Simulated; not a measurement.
A relaxation computed with an electronic-structure code, from input to last step.

```yaml
crystal:
  lattice:
    - [2.9486018018, 2.9486018018, 0.0]
    - [-2.9486018018, 2.9486018018, 0.0]
    - [0.0, 0.0, 6.1890239882]
  atoms:
    - { symbol: "Y", position: [0.0, 0.0, 0.0] }
    - { symbol: "Y", position: [0.5, 0.5, 0.5] }
    - { symbol: Te, position: [0.5, 0.5, 0.0] }
    - { symbol: Te, position: [0.0, 0.0, 0.5] }
basis:
  ecutwfc: 420
kpoints:
  mp_grid: { grid: [12, 12, 10] }
hamiltonian:
  xc: pbesol
scf:
  occupations: { method: gaussian, width: 0.1 }
output:
  forces: true
  stress: true
  eigenvalues: true
relax:
  adjacent_minimum: "off"
  f_tol: 0.008
  max_steps: 40
  cell: { stress_tol: 0.015, fix: [a, b, gamma] }
```

```bash
dft run input.yaml --threads 1 --pin off --max-ram 2560MiB --backend cpu --events-out ev --progress --plain --runs-dir out
```

Computed with DFT PBEsol, scalar-relativistic, plane waves, PAW.

Of 6 frames 5 are shown, positions in Å and forces in eV/Å; the SCF threshold varies from step to step. Steps run on the plane waves of an earlier cell, with a Pulay correction in the pressure. The basis is chosen afresh for the last frame, the zero of the energies, and at times for earlier ones too; energy and pressure can step there, also at an unchanged geometry. Where two frames share a geometry here, they differ by under 2 meV/atom and 0.3 GPa.

```xyz
4
Lattice="2.9486 2.9486 0.0000 -2.9486 2.9486 0.0000 0.0000 0.0000 6.1890" Properties=species:S:1:pos:R:3:forces:R:3 pbc="T T T" step=1 free_energy_over_end_meV_per_atom=2.67 pressure_GPa=3.77
Y     0.0000    0.0000    0.0000    0.0000    0.0000    0.0000
Y     0.0000    2.9486    3.0945    0.0000    0.0000    0.0000
Te    0.0000    2.9486    0.0000    0.0000    0.0000    0.0000
Te    0.0000    0.0000    3.0945    0.0000    0.0000    0.0000
4
Lattice="2.9486 2.9486 0.0000 -2.9486 2.9486 0.0000 0.0000 0.0000 6.0286" Properties=species:S:1:pos:R:3:forces:R:3 pbc="T T T" step=2 free_energy_over_end_meV_per_atom=2.23 pressure_GPa=5.67
Y     0.0000    0.0000    0.0000    0.0000    0.0000    0.0000
Y     0.0000    2.9486    3.0143    0.0000    0.0000    0.0000
Te    0.0000    2.9486    0.0000    0.0000    0.0000    0.0000
Te    0.0000    0.0000    3.0143    0.0000    0.0000    0.0000
4
Lattice="2.9486 2.9486 0.0000 -2.9486 2.9486 0.0000 0.0000 0.0000 6.1105" Properties=species:S:1:pos:R:3:forces:R:3 pbc="T T T" step=3 free_energy_over_end_meV_per_atom=-0.02 pressure_GPa=4.63
Y     0.0000    0.0000    0.0000    0.0000    0.0000    0.0000
Y     0.0000    2.9486    3.0553    0.0000    0.0000    0.0000
Te    0.0000    2.9486    0.0000    0.0000    0.0000    0.0000
Te    0.0000    0.0000    3.0553    0.0000    0.0000    0.0000
4
Lattice="2.9486 2.9486 0.0000 -2.9486 2.9486 0.0000 0.0000 0.0000 6.1042" Properties=species:S:1:pos:R:3:forces:R:3 pbc="T T T" step=4 free_energy_over_end_meV_per_atom=-0.04 pressure_GPa=4.71
Y     0.0000    0.0000    0.0000    0.0000    0.0000    0.0000
Y     0.0000    2.9486    3.0521    0.0000    0.0000    0.0000
Te    0.0000    2.9486    0.0000    0.0000    0.0000    0.0000
Te    0.0000    0.0000    3.0521    0.0000    0.0000    0.0000
4
Lattice="2.9486 2.9486 0.0000 -2.9486 2.9486 0.0000 0.0000 0.0000 6.1036" Properties=species:S:1:pos:R:3:forces:R:3 pbc="T T T" step=6 free_energy_over_end_meV_per_atom=0.00 pressure_GPa=4.72
Y     0.0000    0.0000    0.0000    0.0000    0.0000    0.0000
Y     0.0000    2.9486    3.0518    0.0000    0.0000    0.0000
Te    0.0000    2.9486    0.0000    0.0000    0.0000    0.0000
Te    0.0000    0.0000    3.0518    0.0000    0.0000    0.0000
```

Time: 50 s on 1 thread of AMD EPYC 9R45 96-Core Processor (Zen 5), with other jobs on the host, peak memory 0.77 GiB.